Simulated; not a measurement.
Ga2Cu, DFT, PBEsol, all-electron PAW with datasets made for the crystal, scalar-relativistic, run on 1 thread of Arm Neoverse V1 on a shared host.

The cell comes from COD entry 1524302, which wasn't checked; take it as a given geometry. The listed cell was then made from it by scaling, straining or moving an atom.

Command: `dft run input.yaml --threads 1 --pin off --max-ram 4096MiB --backend cpu --events-out ev --progress --plain --runs-dir out`

```yaml
crystal:
  lattice:
    - [2.83, 0.01415, 0.01415]
    - [0.01415, 2.83, 0.01415]
    - [0.029195, 0.029195, 5.839]
  atoms:
    - { symbol: Ga, position: [0.5, 0.5, 0.295] }
    - { symbol: Ga, position: [0.5, 0.5, 0.705] }
    - { symbol: Cu, position: [0.0, 0.0, 0.0] }
kpoints:
  mp_grid: { grid: [14, 14, 7] }
scf:
  occupations: { method: fermi_dirac, width: 0.08 }
hamiltonian:
  xc: pbesol
  pseudopotentials: { kind: all_electron, datasets: crystal }
output:
  forces: true
  stress: true
  eigenvalues: true
  efg: { contact_densities: true }
```

(1) How large is the problem that the program sets up?

(2) About how long does it take, and how much memory does it use?

(3) And the same cell and mesh by PAW (frozen-core files), asked for forces, stress, eigenvalues, efg, write_density, write_potential, elf, on the same hardware?

Results:

(1) 372 irreducible k-points, 607 plane waves at Γ, 24 bands.

(2) 2.3 min of wall time for 12 SCF iterations, with a peak of 1.5 GiB. Times on shared machines scatter by tens of per cent.

(3) 39 s, peak memory 0.63 GiB.
